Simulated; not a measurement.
The calculation used DFT PBE, scalar-relativistic, plane waves, PAW. Settings: cutoff 420 eV, Γ-centred meshes spaced at most about 0.3 Å⁻¹, and about 0.25 Å⁻¹ or finer for metals (2π included), Gaussian smearing. No spin polarisation.

These are static total energies at zero pressure.

Two forms of Ti2C were relaxed alike.

1.

Space group I4_1/amd:1 (No. 141). a = 4.251 Å, b = 4.251 Å, c = 8.909 Å, α = 90.00°, β = 90.00°, γ = 90.00°
```json
{"atom": "Ti", "site": "8e", "symmetry": "2mm.", "x": "0.0000", "y": "0.5000", "z": "0.4858"}
{"atom": "C", "site": "4a", "symmetry": "-4m2", "x": "0.0000", "y": "0.5000", "z": "0.2500"}
```

2.

Space group Pmmn:1 (No. 59). a = 3.076 Å, b = 4.275 Å, c = 6.059 Å, α = 90.00°, β = 90.00°, γ = 90.00°
| atom | site | symmetry | x | y | z |
| --- | --- | --- | --- | --- | --- |
| Ti | 2b | mm2 | 0.0000 | 0.5000 | 0.6321 |
| Ti | 2b | mm2 | 0.0000 | 0.5000 | 0.1074 |
| C | 2a | mm2 | 0.5000 | 0.5000 | 0.8627 |

Question: Which would you expect to be lower, and how large is the difference?

Answer: Cell 2 is lower, by 12 meV/atom. Cell 1 has the anti-anatase type, space group I4_1/amd (No. 141), 13.4 Å³/atom and no gap on its mesh; cell 2 has space group Pmmn (No. 59), 13.3 Å³/atom and no gap. Counting C atoms around Ti (those within 1.25 times the shortest such distance or 1.15 times the sum of covalent radii; a slash parts the counts of unlike sites), cell 1 has Ti 3 and cell 2 has Ti 2/4. In cell 1, Ti has 3 C at 2.10–2.13 Å, 10 Ti at 2.90–3.08 Å and 2 Ti at 3.27 Å; around C lie 6 Ti at 2.10–2.13 Å. In cell 2, around Ti on its first site lie 2 C at 2.08 Å, 1 Ti at 2.88 Å and 11 Ti at 3.07–3.18 Å; Ti on its second site has 4 C at 2.14–2.15 Å and 12 Ti at 2.88–3.18 Å; C has 6 Ti at 2.08–2.15 Å. Origin: cell 1, invented; cell 2, invented, then shaken at random and relaxed again. The lowest form computed isn't among them: it has space group Fd-3m (No. 227), 13.4 Å³/atom, is reached from a Materials Project cell and lies 44 meV/atom below the best shown. Checks on cell 2: no imaginary mode on a 2×2×1 q mesh.

For metals, differences of a few meV/atom aren't resolved. Cells relaxed within their symmetry can be saddle points. Some structure types and database cells were kept out of the candidates from the start, so a known form may be missing.
